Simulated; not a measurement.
TePd under changes of volume

One of the cells (21.171 Å³/atom); the others are scaled copies at fixed shape and fractional positions:

```
Te Pd
1.0
     4.15210    0.00000    0.00000
    -2.07605    3.59582    0.00000
     0.00000    0.00000    5.67190
Te Pd
2 2
Direct
  0.66667 0.33333 0.75000
  0.33333 0.66667 0.25000
  0.00000 0.00000 0.50000
  0.00000 0.00000 0.00000
```

```yaml
Program: an electronic-structure code
Functional: PBEsol
Potentials_or_basis: built-in PAW
Cutoff: "420 eV (not typed: the program's choice for these potentials)"
k_mesh: 7 × 7 × 5
Occupations: fermi-dirac, width 0.05 eV
Spin: no spin polarisation
```

| volume (Å³/atom) | energy over the lowest point (meV/atom) | pressure (GPa) |
| --- | --- | --- |
| 19.900 | ? | ? |
| 20.324 | 9.26 | 4.4 |
| 20.747 | 1.25 | 1.7 |
| 21.171 | 0.00 | -0.7 |
| 21.594 | 4.72 | -2.8 |
| 22.018 | 14.70 | -4.7 |
| 22.441 | 29.35 | -6.3 |

Q: What does the run at 19.900 Å³/atom give?

A: Energy over the lowest point 24.88 meV/atom; pressure 7.5 GPa.

Worked out: A Birch-Murnaghan fit of order 3 (a polynomial in V^(-2/3)) to the other rows has its minimum at 21.04 Å³/atom with B0 = V·E''(V) = 116 GPa and B' = 5.1 at fixed shape and positions, which overstates the stiffness. It gives 24.93 meV/atom at 19.900 Å³/atom, against the run's 24.88, and -dE/dV = 7.5 GPa, against 7.5.

Energies are extrapolated to zero smearing.

Caveats: the PAW data sets come from PBE, with cores solved anew for the run's functional, which leaves a small shift of forces and pressure.

Timing: 7 timed runs behind this (PBEsol single point; inputs of 4 atoms) needed 2.4 to 3.7 s of wall time each (median 2.5 s), on one thread of Intel Xeon at 2.3 GHz. Launch command: `dft run input.yaml --threads 1 --pin off --max-ram 3584MiB --backend cpu --events-out ev --progress --plain --runs-dir out`. The hosts were shared, and the program was a development build.
